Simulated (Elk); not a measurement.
**Compton profiles of YHg (Pm-3m)**

```
Y Hg
1.0
     3.68000    0.00000    0.00000
     0.00000    3.68000    0.00000
     0.00000    0.00000    3.68000
Y Hg
1 1
Direct
  0.50000 0.50000 0.50000
  0.00000 0.00000 0.00000
```

Conventional cell: a = 3.680 Å, b = 3.680 Å, c = 3.680 Å, α = 90.00°, β = 90.00°, γ = 90.00°. Around Y (atom 1) lie 8 Hg at 3.19 Å. Around Hg (atom 2) lie 8 Y at 3.19 Å.

Unless marked otherwise, the numbers come from PBEsol, all-electron APW+lo in Elk 11.2.3 with local patches, scalar-relativistic. k mesh 8×8×8, Fermi-Dirac smearing of 0.027 eV, RKmax 7.5. Cell and positions are as listed in the database, not relaxed.

The momentum density of the 29 electrons in bands (cores left out) is summed up to 8 bohr⁻¹ and integrated over planes: J(p) = ∬ ρ(p) d²p⊥, in electrons a cell per bohr⁻¹, impulse approximation, no correlation correction.

What are the directional profiles (Cartesian directions)?

```csv
p (bohr⁻¹),J[100],J[110],J[111]
0.00,11.046,11.222,11.365
0.25,10.819,10.782,10.743
0.50,9.459,9.234,9.327
0.75,7.208,7.248,7.237
1.00,5.627,5.728,5.762
1.25,4.505,4.491,4.554
1.50,3.376,3.367,3.345
1.75,2.425,2.449,2.386
2.00,1.780,1.777,1.783
2.25,1.268,1.251,1.281
2.50,0.871,0.873,0.877
2.75,0.599,0.608,0.598
3.00,0.438,0.434,0.435
3.25,0.325,0.319,0.318
3.50,0.243,0.246,0.245
3.75,0.199,0.199,0.199
4.00,0.171,0.170,0.170
```

How many electrons have |p| along the first direction under 4 bohr⁻¹?

Twice the area under J[100] is 27.38 (the cutoff trims the planes, and the coarse grid in p adds an error of a per cent or so) of 29; the rest lies at higher momentum, in the tails that orthogonality to the cores and any tightly bound shells give, or beyond the cutoff.

Limits of these numbers: no spin-orbit coupling on heavy atoms; this read-out of Elk was held against a second program or published values on a few crystals only; momentum cutoff trims the tails of tight shells; anisotropy of a metal carries mesh noise.

Timing: the Elk run behind this (2 atoms in its input, one SCF iteration) took 71 s (wall time) on one thread of Arm Neoverse V2. Command: `OMP_NUM_THREADS=1 elk`. The host was shared with other jobs, which can slow a run.
